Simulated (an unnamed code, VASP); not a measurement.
**Two plane-wave programs on AlGaN2**

INCAR

```
SYSTEM = AlGaN2
PREC     = Accurate       ! precision mode
ENCUT    = 520            ! plane-wave cutoff, eV
EDIFF    = 1E-7           ! SCF threshold, eV
ISMEAR   = 0              ! smearing method
SIGMA    = 0.02           ! smearing width, eV
LREAL    = .False.        ! projectors in reciprocal space
LASPH    = .True.         ! aspherical terms in the spheres
NELM     = 100            ! most SCF steps
ALGO     = Normal         ! electronic algorithm
ISIF     = 2              ! what is computed and relaxed
LWAVE    = .False.        ! write WAVECAR
LCHARG   = .False.        ! write CHGCAR
GGA      = PE             ! functional
NBANDS   = 21             ! bands
```

File KPOINTS:

```
regular mesh
0
Gamma
  10 10 6
  0 0 0
```

The input POSCAR:

```
AlGaN2
1.0
    3.1623292389      0.0000000000      0.0000000000
    0.0000000000      3.1623292389      0.0000000000
    0.0000000000      0.0000000000      4.8521981677
Al Ga N
1 1 2
Direct
    0.5000000000      0.5000000000      0.5000000000
    0.0000000000      0.0000000000      0.0000000000
    0.5000000000      0.0000000000      0.7862168456
    0.0000000000      0.5000000000      0.2137831544
```

Input for the unnamed code:

```yaml
crystal:
  lattice:
    - [3.1623292389, 0.0, 0.0]
    - [0.0, 3.1623292389, 0.0]
    - [0.0, 0.0, 4.8521981677]
  atoms:
    - { symbol: Al, position: [0.5, 0.5, 0.5] }
    - { symbol: Ga, position: [0.0, 0.0, 0.0] }
    - { symbol: "N", position: [0.5, 0.0, 0.7862168456] }
    - { symbol: "N", position: [0.0, 0.5, 0.2137831544] }
basis:
  ecutwfc: 420
kpoints:
  mp_grid: { grid: [10, 10, 6] }
hamiltonian:
  xc: pbe
scf:
  occupations: { method: gaussian, width: 0.02 }
output:
  forces: true
  stress: true
  eigenvalues: true
```

Alike in both runs: task single point; functional PBE; k mesh 10 × 10 × 6; occupations gaussian, width 0.02 eV; no spin polarisation.

|  | VASP | unnamed code |
| --- | --- | --- |
| version | VASP 6.6.1 | unnamed code |
| potentials or method | VASP PAW PBE potentials, release 64 (Al, Ga_d, N) | scalar-relativistic, plane waves, PAW |
| plane-wave cutoff (eV) | 520 | 420 |
| valence electrons in the cell | 26 | 26 |

```tsv
	VASP	unnamed code	unnamed code less VASP
gap on the k mesh at the Fermi level (eV)	1.60	1.59	-0.003
least direct gap on the mesh (eV)	1.60	1.59	-0.003
pressure (GPa)	-6.6	-6.5	+0.15
largest component of the traceless stress (GPa)	12.51	12.50	-0.013
rms of the force components (eV/Å)	1.842	1.842	+0.0002
```

Atom by atom the forces differ by 0.000 eV/Å (rms over components). The functional is the same, so the differences come from potentials, cutoffs and numerics.

Caveats: forces of over 1 eV/Å show positions far from the minimum, so gaps and moduli don't describe the material at rest.
